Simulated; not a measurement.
What is wrong with this input? (Na$_{3}$Hg)

Intended: Na$_{3}$Hg, PBE, plane waves and PAW. The input:

```yaml
crystal:
  lattice:
    - [2.6879189201, 1.5518707121, 4.4008642451]
    - [-2.6879189201, 1.5518707121, 4.4008642451]
    - [0.0, -3.1037414242, 4.4008642451]
  atoms:
    - { symbol: Na, position: [0.5, 0.5, 0.5] }
    - { symbol: Na, position: [0.25036558, 0.25036558, 0.25036558] }
    - { symbol: Na, position: [0.74963442, 0.74963442, 0.74963442] }
    - { symbol: Hg, position: [0.0, 0.0, 0.0] }
basis:
  ecutwfc: 420
kpoints:
  mp_grid: { grid: [9, 9, 9] }
hamiltonian:
  xc: pbe
  hubbard: { sites: [{ species: Fe, l: d, u_eff: 4.0 }] }
scf:
  occupations: { method: gaussian, width: 0.1 }
output:
  forces: true
  stress: true
  eigenvalues: true
```

Output, shortened:

```text
Error: inconsistent input (hamiltonian.hubbard.sites[].species, crystal.atoms): hamiltonian.hubbard: Fe is not a species of this cell
```

Question: Name the fault and the cure.

Answer: The fault is a Hubbard U on a species that isn't in the cell. The entry names no atom of the cell. The cure is the entry removed.

Fix:

```diff
 hamiltonian:
-  hubbard: { sites: [{ species: Fe, l: d, u_eff: 4.0 }] }
```

Result of the mended run: no gap, a pressure of 0.76 GPa.